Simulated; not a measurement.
LaAs:

```
La As
1.0
     0.00000    2.94720    2.94720
     2.94720    0.00000    2.94720
     2.94720    2.94720    0.00000
La As
1 1
Direct
  0.50000 0.50000 0.50000
  0.00000 0.00000 0.00000
```

The cell isn't the ideal one: volume scaled by 0.88.

Base run:

```yaml
Program: an electronic-structure code
Functional: PBE
Potentials_or_basis: all-electron LAPW, scalar-relativistic
Cutoff: 189 eV (chosen from the basis error)
Basis_error_allowed: 0.001 eV/atom
k_mesh: 8 × 8 × 8
Occupations: gaussian, width 0.05 eV
Spin: no spin polarisation
```

Its results: band gap on the k mesh none (metal or under the smearing width); pressure 13.1 GPa.

**Question.** The run is repeated on the same cell with these changes: functional from PBE to PBEsol; occupations from gaussian, width 0.05 eV to gaussian, width 0.1 eV. What comes out?

**Answer.** Band gap on the k mesh none (metal or under the smearing width); pressure 9.6 GPa.

Wall time of the runs with 2 atoms in the input: PBE single point, 1.7 s; PBEsol single point, 1.8 s. They ran on 2 threads of AMD EPYC 9R45 (Zen 5). The times give a sense of scale, and aren't a controlled comparison. The hosts were shared, so the times are rough. The program was a development build.
